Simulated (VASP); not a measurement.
# SnO₂: how does this run end? (self-consistent run)

SnO₂, R-3m (no. 166), 3 atoms in the cell. PBE0; PAW potentials Sn_d, O (PBE set).

INCAR.step1:
```
  PREC = Accurate
  ENCUT = 450
  EDIFF = 1E-5
  ISMEAR = 0
  SIGMA = 0.02
  LREAL = False
  LASPH = True
  ALGO = Normal
  NELM = 100
  ISIF = 2
  LWAVE = True
  LCHARG = False
  GGA = PE
  NKRED = 2
```

INCAR.step2, as INCAR.step1 but for:
```
- EDIFF = 1E-5
- LWAVE = True
+ EDIFF = 1E-7
+ LWAVE = False
+ PRECFOCK = Fast
+ ISTART = 1
+ LHFCALC = True
+ AEXX = 0.25
```

KPOINTS:
```
Automatic mesh
0
Gamma
  3 3 3
  0 0 0
```

POSCAR:
```
SnO2
1.0
    1.6170930752      0.9336291223      4.8005925840
   -1.6170930752      0.9336291223      4.8005925840
    0.0000000000     -1.8672582446      4.8005925840
Sn O
1 2
Direct
    0.5000000000      0.5000000000      0.5000000000
    0.7628300000      0.7628300000      0.7628300000
    0.2371700000      0.2371700000      0.2371700000
```

Commands (each step's output is kept before the next begins):
```
cat potpaw_PBE.64/Sn_d/POTCAR potpaw_PBE.64/O/POTCAR > POTCAR
cp INCAR.step1 INCAR
mpirun -np 1 vasp_std > vasp.out
cp INCAR.step2 INCAR
mpirun -np 1 vasp_std > vasp.out
```

## Answer

VASP stops with «internal error in FOCK_FCC: number of k-points incorrect 1 27 2 2 2».

Cause: reduction that doesn't divide the mesh. NKRED thins the mesh of the exact exchange, so it has to divide the number of k points along each axis.

k mesh: 3 × 3 × 3 becomes 4 × 4 × 4.

Changes that mend it:
```
(all steps)
- NKRED = 2
(KPOINTS)
-  3 3 3
+  4 4 4
```
